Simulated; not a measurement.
The system is Sr2CuO3.

```
Sr Cu O
1.0
    -1.74250    1.95600    6.34400
     1.74250   -1.95600    6.34400
     1.74250    1.95600   -6.34400
Sr Cu O
2 1 3
Cartesian
  0.0000 1.9560 4.4713
  1.7425 0.0000 1.8727
  0.0000 1.9560 0.0000
  0.0000 0.0000 0.0000
  0.0000 1.9560 1.9540
  1.7425 0.0000 4.3900
```

* Program: an electronic-structure code
* Task: relaxation of cell and atoms
* Functional: RPBE
* Dispersion: D3(BJ)
* Potentials or basis: built-in PAW
* Cutoff: 420 eV (not typed: the program's choice for these potentials)
* k mesh: 10 × 10 × 10
* Occupations: fermi-dirac, width 0.05 eV
* Spin: no spin polarisation

At the start: volume 14.41 Å³/atom.

Problem. How do energy, volume and symmetry change on relaxing?

Solution. It ends after 9 steps and the volume is 12.58 Å³/atom (-12.7 %); space group Immm (No. 71, to 0.05 Å).

Step by step:
```
step  energy change (eV)  largest force (eV/Å)  volume (Å³)
   1              0.0000                0.3085        86.49
   2             -0.5679                0.4840        77.71
   3             -0.5896                0.5804        74.48
   4             -0.6189                0.0125        75.67
   5             -0.6190                0.0040        75.66
   6             -0.6191                0.0007        75.65
   7             -0.6050                0.0009        75.65
   8             -0.6058                0.0012        75.47
   9             -0.6053                0.0012        75.47
```

Final structure:
```xyz
6
Lattice="-1.6328 1.8959 6.0946 1.6328 -1.8959 6.0946 1.6328 1.8959 -6.0946" Properties=species:S:1:pos:R:3 pbc="T T T"
Sr    0.0000    1.8959    4.2944
Sr    1.6328    0.0000    1.8002
Cu    0.0000    1.8959    0.0000
O     0.0000    0.0000    0.0000
O     0.0000    1.8959    1.9171
O     1.6328    0.0000    4.1776
```

Caveat: the plane-wave basis is chosen anew once the cell has moved, so the energies of steps on either side of that aren't comparable; the pressure holds a Pulay correction of +0.4 GPa for the finite cutoff; the volume moved by -13 % from the deposited cell, more than functionals usually miss; the run has no spin polarisation; the PAW data sets come from PBE, with cores solved anew for the run's functional, which leaves a small shift of forces and pressure.

Time and hardware: the RPBE+D3(BJ) cell relaxation behind this (6 atoms in its input) took 54 s on 2 threads of Intel Xeon 6975P-C (Granite Rapids), with a peak memory of 0.69 GiB. The command was `dft run input.yaml --threads 2 --pin off --max-ram 5632MiB --backend cpu --events-out ev --progress --plain --runs-dir out`. The host was shared with other jobs. The program was a development build.
